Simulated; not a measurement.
# Hf3N2: the cost of one run

Program: an electronic-structure code. Level of theory: DFT PBE, scalar-relativistic, plane waves, PAW. These are calculated values, not measurements.

1 further run of the same task is left out (it didn't finish).

## (1) The system as given

Symmetry: R3m, No. 160, trigonal system. Conventional cell: a = 3.188 Å, b = 3.188 Å, c = 23.896 Å, α = 90.00°, β = 90.00°, γ = 120.00°. Around Hf (site symmetry 3m) lie 3 N at 2.26 Å. Hf (site symmetry 3m) has 6 N at 2.28 to 2.32 Å as nearest neighbours. Around Hf (site symmetry 3m) lie 3 N at 2.24 Å. N (site symmetry 3m) is surrounded by 6 Hf at 2.26 to 2.28 Å. N (site symmetry 3m) is surrounded by 6 Hf at 2.24 to 2.32 Å.

Structure file:

```cif
data_structure
_symmetry_space_group_name_H-M 'P 1'
_symmetry_Int_Tables_number 1
_cell_length_a 8.1752
_cell_length_b 8.1752
_cell_length_c 8.1752
_cell_angle_alpha 22.488
_cell_angle_beta 22.488
_cell_angle_gamma 22.488
_cell_volume 70.11
loop_
_atom_site_label
_atom_site_type_symbol
_atom_site_fract_x
_atom_site_fract_y
_atom_site_fract_z
_atom_site_occupancy
Hf1 Hf 0.99907 0.99907 0.99907 1
Hf2 Hf 0.77692 0.77692 0.77692 1
Hf3 Hf 0.22289 0.22289 0.22289 1
N1 N 0.38752 0.38752 0.38752 1
N2 N 0.50250 0.50250 0.50250 1
```

The start is a polymorph listed in a database, not an invented cell.

## (2) A first look at the guess

Input file input.yaml:

```yaml
crystal:
  lattice:
    - [1.59403002, 0.92031366, 7.96528149]
    - [-1.59403002, 0.92031366, 7.96528149]
    - [0.0, -1.84062732, 7.96528149]
  atoms:
    - { symbol: Hf, position: [0.99907398, 0.99907398, 0.99907398] }
    - { symbol: Hf, position: [0.77691501, 0.77691501, 0.77691501] }
    - { symbol: Hf, position: [0.222894, 0.222894, 0.222894] }
    - { symbol: "N", position: [0.38751599, 0.38751599, 0.38751599] }
    - { symbol: "N", position: [0.50250101, 0.50250101, 0.50250101] }
basis:
  ecutwfc: 420
kpoints:
  mp_grid: { grid: [6, 6, 6] }
hamiltonian:
  xc: pbe
scf:
  occupations: { method: gaussian, width: 0.1 }
  lower_state_search: "off"
output:
  forces: true
  stress: true
  eigenvalues: true
```

Launch:

```sh
$ dft run input.yaml --threads 1 --pin off --max-ram 2560MiB --backend cpu --events-out ev --progress --plain --runs-dir out
```

Q: Estimate wall time and peak memory on 1 thread of Intel Xeon Platinum 8259CL at 2.50GHz (Skylake/Cascade Lake), shared host.

About 16 s, with a peak of 0.41 GiB.
